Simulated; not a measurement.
**Ga2AsP at several levels of theory**

Method: plane-wave DFT with PAW. The atoms stay where they are, in a cell that isn't relaxed at these levels; pressure is positive in compression.

```
Ga P As
1.0
     1.96511    1.13456    6.41726
    -1.96511    1.13456    6.41726
     0.00000   -2.26911    6.41726
Ga P As
2 1 1
Direct
  0.99756 0.99756 0.99756
  0.50249 0.50249 0.50249
  0.62502 0.62502 0.62502
  0.12493 0.12493 0.12493
```

The occupation rule is Gaussian smearing, 0.02 eV and the spin treatment is unpolarised.

```
functional mesh cutoff (eV) gap on mesh (eV) P (GPa) largest force (eV/Å)
    PBEsol  12×12×12          420              0.93     -0.4                 0.025
       LDA  12×12×12          420              0.80     -2.5                 0.009
       PBE  12×12×12          420              1.00      2.7                 0.038
    r2SCAN  12×12×12          500              1.46      0.0                 0.017
     HSE06     6×6×6          420              1.86      0.7                 0.027
      PBE0     6×6×6          420              2.48      0.4                 0.025
```

Rough cost on one shared core, as a multiple of the first run's: LDA 0.8, PBE 0.7, r2SCAN 1.4, HSE06 6, PBE0 6.

Wall times with 4 atoms in the input: PBE single point, 21 s; LDA single point, 23 s; r2SCAN single point, 42 s; PBEsol single point, 46 s; PBE0 single point, 3.1 min; HSE06 single point, 3.2 min. They ran on one thread of Intel Xeon 6975P-C (Granite Rapids) or Intel Xeon Platinum 8488C (Sapphire Rapids). Each time covers all that its run computed. The hosts were shared, and the program was a development build.
